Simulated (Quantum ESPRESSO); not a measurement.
# NbRh (P4/mmm) in Quantum ESPRESSO: a series of runs, part 2 of 2

Quantum ESPRESSO 7.5. The steps go on from the part before.

### 4 Relaxation of cell and atoms, PBEsol, target pressure 20 GPa, at which the enthalpy is minimised

Input file pw.in:

```
&CONTROL
  calculation = 'vc-relax'
  prefix = 'pwscf'
  outdir = './tmp'
  pseudo_dir = './pseudo'
  tprnfor = .true.
  tstress = .true.
  disk_io = 'low'
  nstep = 40
  forc_conv_thr = 0.0004
  etot_conv_thr = 1d-05
/
&SYSTEM
  ibrav = 0
  celldm(1) = 8
  nat = 2
  ntyp = 2
  ecutwfc = 52
  ecutrho = 414
  nbnd = 21
  occupations = 'smearing'
  smearing = 'fd'
  degauss = 0.00367493
/
&ELECTRONS
  conv_thr = 4d-10
  electron_maxstep = 120
  mixing_beta = 0.5
/
&IONS
  ion_dynamics = 'bfgs'
/
&CELL
  cell_dynamics = 'bfgs'
  press = 200
  press_conv_thr = 0.3
/
ATOMIC_SPECIES
Rh   102.9055 rh_pbesol_v1.4.uspp.F.UPF
Nb    92.9064 nb_pbesol_v1.uspp.F.UPF
CELL_PARAMETERS alat
  0.6713252057733   0.0000000000000   0.0000000000000
  0.0000000000000   0.6713252057733   0.0000000000000
  0.0000000000000   0.0000000000000   0.8997458510874
ATOMIC_POSITIONS crystal
Rh     0.5000000000    0.5000000000    0.5000000000
Nb     0.0000000000    0.0000000000    0.0000000000
K_POINTS automatic
9 9 7 0 0 0
```

Potentials or basis: GBRV 1.5 PBEsol.

The run is started by

```bash
OMP_NUM_THREADS=1 mpirun -n 2 pw.x -nk 2 -in pw.in > pw.out
```

pw.out:

```text
This program is part of the open-source Quantum ESPRESSO suite
     for quantum simulation of materials; please cite
[... 6 lines left out ...]
     using ibrav=0 with symmetry is DISCOURAGED, use correct ibrav instead

     K-points division:     npool     =       2
     Subspace diagonalization in iterative solution of the eigenvalue problem:
     a serial algorithm will be used

     G-vector sticks info
     --------------------
     sticks:   dense  smooth     PW     G-vecs:    dense   smooth      PW
     Sum         949     481    145                29531    10521    1819

     Using Slab Decomposition

     bravais-lattice index     =            0
     lattice parameter (alat)  =       8.0000  a.u.
     unit-cell volume          =     207.6136 (a.u.)^3
     number of atoms/cell      =            2
     number of atomic types    =            2
     number of electrons       =        28.00
[... 3654 lines left out ...]
                       cart. coord. in units 2pi/alat
        k(    1) = (   0.0000000   0.0000000   0.0000000), wk =   0.0035273
        k(    2) = (   0.0000000   0.0000000   0.1605653), wk =   0.0070547
        k(    3) = (   0.0000000   0.0000000   0.3211306), wk =   0.0070547
        k(    4) = (   0.0000000   0.0000000   0.4816959), wk =   0.0070547
        k(    5) = (   0.0000000   0.1709759   0.0000000), wk =   0.0141093
        k(    6) = (   0.0000000   0.1709759   0.1605653), wk =   0.0282187
[... 52 lines left out ...]
        k(   59) = (   0.6839034   0.6839034   0.3211306), wk =   0.0282187
        k(   60) = (   0.6839034   0.6839034   0.4816959), wk =   0.0282187

     Dense  grid:    27339 G-vectors     FFT dimensions: (  36,  36,  48)

     Smooth grid:     9741 G-vectors     FFT dimensions: (  24,  24,  36)

     Initial potential from superposition of free atoms

     starting charge      27.4974, renormalised to      28.0000

     negative rho (up, down):  5.058E-02 0.000E+00
     Starting wfcs are   25 randomized atomic wfcs

     Self-consistent Calculation

     iteration #  1     ecut=    52.00 Ry     beta= 0.50
     Davidson diagonalization with overlap
     c_bands:  1 eigenvalues not converged
     c_bands:  1 eigenvalues not converged
     c_bands:  1 eigenvalues not converged
     c_bands:  1 eigenvalues not converged
     ethr =  1.00E-06,  avg # of iterations = 14.7
[... 481 lines left out ...]
     negative rho (up, down):  5.401E-02 0.000E+00
          total   stress  (Ry/bohr**3)                   (kbar)     P=      199.45
   0.00135537   0.00000000   0.00000000          199.38        0.00        0.00
   0.00000000   0.00135537   0.00000000            0.00      199.38        0.00
   0.00000000   0.00000000   0.00135677            0.00        0.00      199.59

=------------------------------------------------------------------------------=
   JOB DONE.
=------------------------------------------------------------------------------=
```

What came out:

- Free energy: -3933.9954 eV
- Relaxed volume: 14.25 Å³/atom
- Relaxed cell: a = 2.751 Å, b = 2.751 Å, c = 3.767 Å, α = 90.00°, β = 90.00°, γ = 90.00°
- Space group after relaxing (to 0.05 Å): P4/mmm (No. 123)
- Energy change on relaxing (the enthalpy is what falls): +58.7 meV/atom
- Ionic steps: 7
- Pressure after relaxing: 19.9 GPa
- Band gap on the k mesh: none (metal or under the smearing width)

The path:
| step | energy change (eV) | largest force (eV/Å) | pressure (GPa) | volume (Å³) |
| --- | --- | --- | --- | --- |
| 1 | 0.0000 | 0.0000 | -1.22 | 30.77 |
| 2 | 0.2767 | 0.0000 | 32.32 | 27.56 |
| 3 | 0.1043 | 0.0000 | 18.79 | 28.63 |
| 4 | 0.1150 | 0.0000 | 19.82 | 28.53 |
| 5 | 0.1187 | 0.0000 | 20.13 | 28.50 |
| 6 | 0.1176 | 0.0000 | 20.03 | 28.51 |
| 7 | 0.1174 | 0.0000 | 20.00 | 28.51 |

Final structure:
```yaml
crystal:
  lattice:
    - [2.75115, 0.00000, 0.00000]
    - [0.00000, 2.75115, 0.00000]
    - [0.00000, 0.00000, 3.76653]
  atoms:
    - { symbol: Rh, position: [0.50000, 0.50000, 0.50000] }
    - { symbol: Nb, position: [0.00000, 0.00000, 0.00000] }
```

### 5 Relaxation of cell and atoms, PBEsol, target pressure 30 GPa, at which the enthalpy is minimised

Input file pw.in:

```
&CONTROL
  calculation = 'vc-relax'
  prefix = 'pwscf'
  outdir = './tmp'
  pseudo_dir = './pseudo'
  tprnfor = .true.
  tstress = .true.
  disk_io = 'low'
  nstep = 40
  forc_conv_thr = 0.0004
  etot_conv_thr = 1d-05
/
&SYSTEM
  ibrav = 0
  nat = 2
  ntyp = 2
  ecutwfc = 52
  ecutrho = 414
  nbnd = 21
  occupations = 'smearing'
  smearing = 'fd'
  degauss = 0.00367493
/
&ELECTRONS
  conv_thr = 4d-10
  electron_maxstep = 120
  mixing_beta = 0.5
/
&IONS
  ion_dynamics = 'bfgs'
/
&CELL
  cell_dynamics = 'bfgs'
  press = 300
  press_conv_thr = 0.3
/
ATOMIC_SPECIES
Rh   102.9055 rh_pbesol_v1.4.uspp.F.UPF
Nb    92.9064 nb_pbesol_v1.uspp.F.UPF
CELL_PARAMETERS bohr
   5.3706016462    0.0000000000    0.0000000000
   0.0000000000    5.3706016462    0.0000000000
   0.0000000000    0.0000000000    7.1979668087
ATOMIC_POSITIONS bohr
Rh     2.6853008231    2.6853008231    3.5989834043
Nb     0.0000000000    0.0000000000    0.0000000000
K_POINTS automatic
9 9 7 0 0 0
```

The run is started by

```bash
OMP_NUM_THREADS=1 mpirun -n 2 pw.x -nk 2 -in pw.in > pw.out
```

It converged, with:

* Free energy: -3933.8694 eV
* Relaxed volume: 13.85 Å³/atom
* Relaxed cell: a = 2.723 Å, b = 2.723 Å, c = 3.737 Å, α = 90.00°, β = 90.00°, γ = 90.00°
* Space group after relaxing (to 0.05 Å): P4/mmm (No. 123)
* Energy change on relaxing (the enthalpy is what falls): +121.5 meV/atom
* Ionic steps: 7
* Pressure after relaxing: 29.9 GPa
* Band gap on the k mesh: none (metal or under the smearing width)

Step by step:
| step | energy change (eV) | largest force (eV/Å) | pressure (GPa) | volume (Å³) |
| --- | --- | --- | --- | --- |
| 1 | 0.0000 | 0.0000 | -1.22 | 30.77 |
| 2 | 0.6613 | 0.0000 | 54.72 | 26.12 |
| 3 | 0.1980 | 0.0000 | 26.76 | 27.96 |
| 4 | 0.2371 | 0.0000 | 29.65 | 27.73 |
| 5 | 0.2458 | 0.0000 | 30.23 | 27.68 |
| 6 | 0.2442 | 0.0000 | 30.09 | 27.69 |
| 7 | 0.2430 | 0.0000 | 30.01 | 27.70 |

Final structure:
```cif
data_structure
_symmetry_space_group_name_H-M 'P 1'
_symmetry_Int_Tables_number 1
_cell_length_a 2.7226
_cell_length_b 2.7226
_cell_length_c 3.7367
_cell_angle_alpha 90.000
_cell_angle_beta 90.000
_cell_angle_gamma 90.000
_cell_volume 27.70
loop_
_atom_site_label
_atom_site_type_symbol
_atom_site_fract_x
_atom_site_fract_y
_atom_site_fract_z
_atom_site_occupancy
Rh1 Rh 0.50000 0.50000 0.50000 1
Nb1 Nb 0.00000 0.00000 0.00000 1
```

Levels at points of the mesh, in eV from the Fermi level:
```
           k point  band 12  band 13  band 14  band 15  band 16  band 17
(0.00, 0.00, 0.00)    -2.50    -1.27    -0.57     1.27     4.78     4.87
```

### 6 The runs side by side

```csv
cell,gap on the mesh (eV),pressure (GPa)
relaxed to 5 GPa,none,5.0
relaxed to 10 GPa,none,10.0
relaxed to 20 GPa,none,19.9
relaxed to 30 GPa,none,29.9
```

Alike in all rows: task relaxation of cell and atoms; level PBEsol; potentials or basis GBRV 1.5 PBEsol; no spin polarisation; k mesh 9 × 9 × 7; cutoff (eV) 707; smearing fermi-dirac 0.05 eV.

Absolute energies hang on the potentials; compare differences alone.
